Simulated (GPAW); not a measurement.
Runs of GPAW 26.7.0 on C. Symmetry: P6_3/mmc, No. 194, hexagonal system. The conventional cell has a = 2.522 Å, b = 2.522 Å, c = 8.237 Å, α = 90.00°, β = 90.00°, γ = 120.00°. C (site symmetry 3m) has 4 C at 1.54 Å as nearest neighbours. Around C (site symmetry 3m) lie 4 C at 1.54 Å. This is a hexagonal form of diamond, not graphite.

| task | level | potentials or basis | cell | optimizer | fmax | max steps | band path | band points | gap on the mesh (eV) | pressure (GPa) | relaxed volume (Å³/atom) | largest force (eV/Å) |
| --- | --- | --- | --- | --- | --- | --- | --- | --- | --- | --- | --- | --- |
| relaxation of cell and atoms | PBE+D4 | GPAW PAW data sets (gpaw-data 1.2.1), pw | relaxed | LBFGS | 0.01 eV/Å | 60 | - | - | 4.57 | 0.1 | 5.63 | - |
| band structure | LDA | the program's PAW data sets (release 1.2.1) made for this functional, pw | as given | - | - | - | GMKGALHA,LM,KH | 60 | 4.38 | (a) | - | (b) |
| single point | TB-mBJ | GPAW PAW data sets for LDA (gpaw-data 1.2.1), pw | as given | - | - | - | - | - | (c) | - | - | - |
| relaxation of cell and atoms | BLYP+D3 | PAW data sets generated in the run's folder for this functional, pw | relaxed | BFGS | 0.05 eV/Å | 40 | - | - | 4.85 | -0.2 | 5.76 | 0.01 |

Alike in all rows: no spin polarisation; k mesh 7 × 7 × 2; cutoff (eV) 800; smearing fermi-dirac 0.05 eV; the mesh is coarse, so values aren't converged.

Problem. Fill in the values left out.

Solution. (a) -12.9; (b) 0.33; (c) 5.22.

Caveats: an odd mesh through Γ misses points on the zone boundary, where band edges often lie (some runs); the real-space grid changes only in steps as the cell moves (some runs); a model potential gives levels but no total energy (some runs); the PAW data sets were made with another functional, which shifts forces and pressure a little (some runs).

Not every run made on this cell is shown here.

Wall-clock times with 8 atoms in the input: TB-mBJ single point, 75 s; LDA band structure, 1.7 min; BLYP+D3 cell relaxation, 1.8 min; PBE+D4 cell relaxation, 4.4 min. They ran on one thread of various Arm Neoverse and Intel Xeon processors. Each time covers all that its run computed. The hosts were shared with other jobs.
